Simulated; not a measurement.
**ZrAl2: further runs on the relaxed cell**

An exercise on one series of results from a longer session: the logs are not shown, and one member is left open.

Method: DFT PBE, scalar-relativistic, plane waves, PAW.

### The starting structure

Symmetry: P6_3/mmc, No. 194, hexagonal system. The conventional cell has a = 5.291 Å, b = 5.291 Å, c = 8.779 Å, α = 90.00°, β = 90.00°, γ = 120.00°. Zr (site symmetry 3m) is surrounded by 12 Al at 3.11 to 3.14 Å and 4 Zr at 3.25 to 3.26 Å. Al (site symmetry mm2) is surrounded by 6 Al at 2.58 to 2.71 Å. Al (site symmetry -3m) is surrounded by 6 Al at 2.70 Å.

As a file:

```xyz
12
Lattice="5.2912 0.0000 0.0000 -2.6456 4.5823 0.0000 0.0000 0.0000 8.7794" Properties=species:S:1:pos:R:3 pbc="T T T"
Zr    0.0000    3.0549    3.8217
Zr    2.6456    1.5274    8.2114
Zr    2.6456    1.5274    4.9578
Zr    0.0000    3.0549    0.5681
Al    0.0000    1.5643    6.5846
Al    3.9365    0.7821    2.1949
Al    1.3547    0.7821    2.1949
Al    1.2909    3.8002    6.5846
Al    0.0000    0.0000    0.0000
Al    0.0000    0.0000    4.3897
Al    2.6456    3.0180    2.1949
Al   -1.2909    3.8002    6.5846
```

It goes back to an entry of the Materials Project, which need not be the stable form.

It is the result of an earlier relaxation at this level (volume 17.74 Å³/atom; gap on the mesh: none (metal)).

Set-up of the first run:

Contents of input.yaml:

```yaml
crystal:
  lattice:
    - [5.2912098629, 0.0, 0.0]
    - [-2.6456049314, 4.582322158, 0.0]
    - [0.0, 0.0, 8.7794197676]
  atoms:
    - { symbol: Zr, position: [0.3333333333, 0.6666666667, 0.4352974018] }
    - { symbol: Zr, position: [0.6666666667, 0.3333333333, 0.9352974018] }
    - { symbol: Zr, position: [0.6666666667, 0.3333333333, 0.5647025982] }
    - { symbol: Zr, position: [0.3333333333, 0.6666666667, 0.0647025982] }
    - { symbol: Al, position: [0.1706875318, 0.3413750636, 0.75] }
    - { symbol: Al, position: [0.8293124682, 0.1706875318, 0.25] }
    - { symbol: Al, position: [0.3413750636, 0.1706875318, 0.25] }
    - { symbol: Al, position: [0.6586249364, 0.8293124682, 0.75] }
    - { symbol: Al, position: [0.0, 0.0, 0.0] }
    - { symbol: Al, position: [0.0, 0.0, 0.5] }
    - { symbol: Al, position: [0.8293124682, 0.6586249364, 0.25] }
    - { symbol: Al, position: [0.1706875318, 0.8293124682, 0.75] }
basis:
  ecutwfc: 420
kpoints:
  mp_grid: { grid: [9, 9, 4] }
hamiltonian:
  xc: pbesol
scf:
  occupations: { method: gaussian, width: 0.1 }
output:
  forces: true
  stress: true
  eigenvalues: true
  write_density: true
  write_potential: true
  elf: true
  volumetric_format: npy
relax:
  adjacent_minimum: "off"
  f_tol: 0.005
  max_steps: 50
  cell: { stress_tol: 0.05 }
```

Started as:

```
$ dft run input.yaml --threads 4 --pin off --max-ram 10240MiB --backend cpu --events-out ev --progress --plain --runs-dir out
```

Among the steps run: Relaxing with PBEsol; The cell under PBE+D3(BJ); The cell under LDA; The cell under r2SCAN.

One table of the session follows, with a row left open; its other results are not shown here.

It belongs to the step «One structure, several functionals». 

| functional | a (Å) | b (Å) | c (Å) | volume (Å³/atom) |
| --- | --- | --- | --- | --- |
| PBE | 5.291 | 5.291 | 8.779 | 17.74 |
| PBEsol | 5.251 | 5.251 | 8.706 | 17.33 |
| PBE+D3(BJ) | ? | ? | ? | ? |
| LDA | 5.209 | 5.209 | 8.637 | 16.91 |
| r2SCAN | 5.278 | 5.278 | 8.744 | 17.58 |

**Question.** Estimate the row for PBE+D3(BJ).

As computed: a (Å): 5.232; b (Å): 5.232; c (Å): 8.671; volume (Å³/atom): 17.13. In the column «a (Å)» it lies between LDA (5.209) and PBEsol (5.251).

Wall-clock times with 12 atoms in the input, where recorded: PBEsol cell relaxation, 74 s; PBE cell relaxation, 78 s; PBE+D3(BJ) cell relaxation, 82 s; LDA cell relaxation, 83 s; r2SCAN cell relaxation, 2 min. They ran on 4 threads of AMD EPYC (Zen 3). This isn't a like-for-like benchmark. The hosts were shared with other jobs. The program was a development build.
